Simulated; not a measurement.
Runs of the program on MnPt. Symmetry: P4/mmm, No. 123, tetragonal system. The conventional cell has a = 2.830 Å, b = 2.830 Å, c = 3.660 Å, α = 90.00°, β = 90.00°, γ = 90.00°. Around Pt (site symmetry 4/mmm) lie 8 Mn at 2.71 Å and 4 Pt at 2.83 Å. Mn (site symmetry 4/mmm) has 8 Pt at 2.71 Å and 4 Mn at 2.83 Å as nearest neighbours.

```csv
task,level,cell,cutoff (eV),points for each segment of the path,gap on the mesh (eV),pressure (GPa),moment (μB),relaxed volume (Å³/atom)
relaxation of cell and atoms,revPBE,relaxed,420,-,-,0.0,4.46,(a)
band structure,BLYP,as given,420,14,none,12.9,4.06,-
band structure,r2SCAN,as given,500,14,none,4.4,(c),-
relaxation of cell and atoms,BLYP,relaxed,420,-,-,0.0,(b),16.00
```

Alike in all rows: potentials or basis built-in PAW; spin collinear, ferromagnetic start; k mesh 9 × 9 × 7; smearing fermi-dirac 0.05 eV.

**Question.** Fill in the values left out.

**Answer.** (a) 15.45; (b) 4.47; (c) 4.41.

Caveats: the PAW data sets come from PBE, with cores solved anew for the run's functional, which leaves a small shift of forces and pressure; the plane-wave basis is chosen anew once the cell has moved, so the energies of steps on either side of that aren't comparable (some runs); spin-orbit coupling is left out, which moves the levels of the heavy elements (some runs); the magnetic or orbital state may not be the lowest (some runs).

A k mesh can miss the band edges, and the runs leave out spin-orbit coupling on Pt.

A gap of «none» marks a metal or a gap under the smearing width.

Runs at the PBE level aren't shown here.

Wall times with 2 atoms in the input: BLYP band structure, 6 s on 2 threads; revPBE cell relaxation, 21 s on 2 threads; BLYP cell relaxation, 23 s on 2 threads; r2SCAN band structure, 24 s on one thread. They ran on Intel Xeon Platinum 8259CL (Skylake/Cascade Lake) or Intel Xeon at 2.3 GHz. This isn't a like-for-like benchmark. The hosts were shared with other jobs. The program was a development build.
